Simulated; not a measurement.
## Calculated ⁶⁵Cu nuclear quadrupole resonance for ZnCu₂SiSe₄

Cell: a computed structure from the Materials Project (it need not be an observed phase).

Space group Pmn2_1 (No. 31); a = 7.8339, b = 6.8440, c = 6.5111 Å.

| site | Wyckoff | site symmetry | x | y | z |
| --- | --- | --- | --- | --- | --- |
| Zn | 2a | m.. | 0.5000 | 0.3494 | 0.6566 |
| Si | 2a | m.. | 0.5000 | 0.6703 | 0.1552 |
| Cu | 4b | 1 | 0.2528 | 0.1741 | 0.1632 |
| Se9 | 2a | m.. | 0.5000 | 0.3501 | 0.0395 |
| Se11 | 2a | m.. | 0.5000 | 0.6827 | 0.5132 |
| Se13 | 4b | 1 | 0.2402 | 0.1624 | 0.5351 |

One atom of each set is listed.

The numbers come from a DFT calculation (PBE, plane waves and PAW, scalar-relativistic, 420 eV cutoff, Γ-centred 4×4×5 k-points, Fermi–Dirac smearing 0.02 eV).

⁶⁵Cu: I = 3/2, Q = -204.0 mb (year-2017 value). Static lattice, zero field.

(1) Predict the zero-field ⁶⁵Cu lines of each site.

(2) And for ⁶³Cu (I = 3/2, Q = -220.0 mb) on Cu?

## Answers

(1) For I = 3/2 there is one line, ν = (|C_Q|/2)(1 + η²/3)^½.

```
site  atoms  V_zz (10²¹ V/m²)  C_Q (MHz)     η  line frequencies (MHz)
  Cu      4             -1.47       7.24  0.66                    3.88
```

(2) C_Q scales with Q to 7.81 MHz, with lines at 4.18 MHz.

With a gap of 0.4 eV on this mesh, the gradients can still move by some per cent as the k-mesh gets denser.

Run time: the run behind this (16 atoms in its input) took 5 min of wall time on one thread of Arm Neoverse V1. The command was `dft run input.yaml --threads 1 --pin off --max-ram 2560MiB --backend cpu --events-out ev --progress --plain --runs-dir out`. The host was shared, so the time is rough. The program was a development build.
